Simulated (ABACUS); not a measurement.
Set up this calculation in ABACUS 3.10.1, as an ASE script.

```
Task                                          : relaxation of the atoms
Functional                                    : PBE
Potentials or basis                           : PseudoDojo NC SR 0.4.1 PBE standard
Cutoff                                        : 1361 eV
Density cutoff                                : 5442 eV
Basis                                         : DZP LCAO (the cutoffs set its grid)
k mesh                                        : 4 × 4 × 4
Occupations                                   : fermi-dirac, width 0.05 eV
Spin                                          : no spin polarisation
Radial cutoff of the potentials (pseudo_rcut) : 7 bohr
Orbital files                                 : Mg Mg_confined-atom_8au_3s2p1d.orb, O O_confined-atom_6au_2s2p1d.orb
Max steps of the relaxation                   : 60
Force threshold                               : 0.02 eV/Å
Optimiser                                     : cg
SCF threshold on the density                  : 1e-07
Max SCF steps                                 : 100
Eigensolver                                   : genelpa
Mixing                                        : broyden
Mixing share                                  : 0.7
Symmetry key                                  : 1
Bands                                         : 53
```

The structure of MgO2 lies in MgO2.cif:

```cif
data_MgO2
_cell_length_a 4.82861247
_cell_length_b 4.82861247
_cell_length_c 5.11832922
_cell_angle_alpha 90.00000000
_cell_angle_beta 90.00000000
_cell_angle_gamma 90.00000000
_space_group_name_H-M_alt 'P1'
_space_group_name_Hall 'P 1'
_space_group_IT_number 1
loop_
_space_group_symop_operation_xyz
'x,y,z'
loop_
_atom_site_label
_atom_site_type_symbol
_atom_site_symmetry_multiplicity
_atom_site_Wyckoff_symbol
_atom_site_fract_x
_atom_site_fract_y
_atom_site_fract_z
_atom_site_occupancy
Mg1 Mg 1 a 0.0000000000 0.0000000000 0.0000000000 1
Mg2 Mg 1 a 0.5000000000 0.0000000000 0.5000000000 1
Mg3 Mg 1 a 0.5000000000 0.5000000000 0.0000000000 1
Mg4 Mg 1 a 0.0000000000 0.5000000000 0.5000000000 1
O1 O 1 a 0.5894244400 0.9105755600 0.0894244400 1
O2 O 1 a 0.9105755600 0.0894244400 0.5894244400 1
O3 O 1 a 0.0894244400 0.5894244400 0.9105755600 1
O4 O 1 a 0.4105755600 0.4105755600 0.4105755600 1
O5 O 1 a 0.5894244400 0.5894244400 0.5894244400 1
O6 O 1 a 0.9105755600 0.4105755600 0.0894244400 1
O7 O 1 a 0.0894244400 0.9105755600 0.4105755600 1
O8 O 1 a 0.4105755600 0.0894244400 0.9105755600 1
```

The cell is a database's computed one.

The cell isn't the ideal one: cell strained by +0.06 along c.

These files were run (other wordings do the same):

run_abacus.py

```python
"""ABACUS run from a structure file: ASE reads it, the script writes STRU, KPT and INPUT."""
import re
import subprocess
from ase.io import read
from ase.units import Bohr

atoms = read("MgO2.cif")
atoms = atoms[(-atoms.numbers).argsort(kind="stable")]  # ABACUS lists atoms element by element
pseudo = {'Mg': 'Mg.upf', 'O': 'O.upf'}
orbital = {'Mg': 'Mg_confined-atom_8au_3s2p1d.orb', 'O': 'O_confined-atom_6au_2s2p1d.orb'}
magmoms = None
kmesh = [4, 4, 4]
params = {
    'suffix': 'MgO2',
    'calculation': 'relax',
    'basis_type': 'lcao',
    'pseudo_dir': './',
    'orbital_dir': './',
    'symmetry': 1,
    'dft_functional': 'pbe',
    'ecutwfc': 100,
    'pseudo_rcut': 7,
    'nspin': 1,
    'nbands': 53,
    'ks_solver': 'genelpa',
    'smearing_method': 'fd',
    'smearing_sigma': 0.00367493,
    'scf_thr': 1e-07,
    'scf_nmax': 100,
    'mixing_type': 'broyden',
    'mixing_beta': 0.7,
    'cal_force': 1,
    'cal_stress': 1,
    'out_mul': 1,
    'relax_nmax': 60,
    'force_thr_ev': 0.02,
    'relax_method': 'cg',
    'out_stru': 1,
}

symbols = atoms.get_chemical_symbols()
elements = list(dict.fromkeys(symbols))
lines = ["ATOMIC_SPECIES"] + [f"{e} {atoms.get_masses()[symbols.index(e)]:.4f} {pseudo[e]}" for e in elements]
if orbital:
    lines += ["", "NUMERICAL_ORBITAL"] + [orbital[e] for e in elements]
lines += ["", "LATTICE_CONSTANT", f"{1 / Bohr:.10f}", "", "LATTICE_VECTORS"]
lines += [" ".join(f"{x:.10f}" for x in v) for v in atoms.cell]
lines += ["", "ATOMIC_POSITIONS", "Direct"]
for e in elements:
    lines += ["", e, "0.0", str(symbols.count(e))]
    for i, p in enumerate(atoms.get_scaled_positions(wrap=False)):
        if symbols[i] == e:
            mag = "" if magmoms is None else " mag " + " ".join(str(x) for x in (magmoms[i] if isinstance(magmoms[i], list) else [magmoms[i]]))
            lines.append(" ".join(f"{x:.10f}" for x in p) + " 1 1 1" + mag)
open("STRU", "w").write("\n".join(lines) + "\n")
open("KPT", "w").write("K_POINTS\n0\nGamma\n%d %d %d 0 0 0\n" % tuple(kmesh))
open("INPUT", "w").write("INPUT_PARAMETERS\n" + "".join(f"{k:<20s}{v}\n" for k, v in params.items()))

done = subprocess.run(['mpirun', '-np', '4', 'abacus'])
if done.returncode:
    raise SystemExit(done.returncode)
log = open("OUT.MgO2/running_relax.log").read()
print("final energy (eV):", re.findall(r"FINAL_ETOT_IS (\S+)", log))
```

Potentials or basis: PseudoDojo NC SR 0.4.1 PBE standard, DZP LCAO (the cutoffs set its grid).

Launch:

```sh
$ OMP_NUM_THREADS=1 python run_abacus.py > log
```

Results of the run:

| Item | Value |
| --- | --- |
| Energy gained by relaxing | 0.5 meV/atom |
| Ionic steps | 5 |
| Pressure after relaxing | -0.8 GPa |
| Band gap on the k mesh | 3.42 eV, indirect (least direct gap 3.63 eV) |
| Mulliken charges | Mg +1.21, +1.22; O -0.61 e |

Caveat: the atomic orbitals were generated for these runs and aren't a published set; Mulliken charges move with the basis; the basis of atomic orbitals isn't converged, which shifts pressures, moduli and gaps.

Wall time 42 s on 4 MPI ranks on AMD EPYC 9R45 96-Core Processor (Zen 5), on a shared host, peak memory 0.76 GiB a rank.
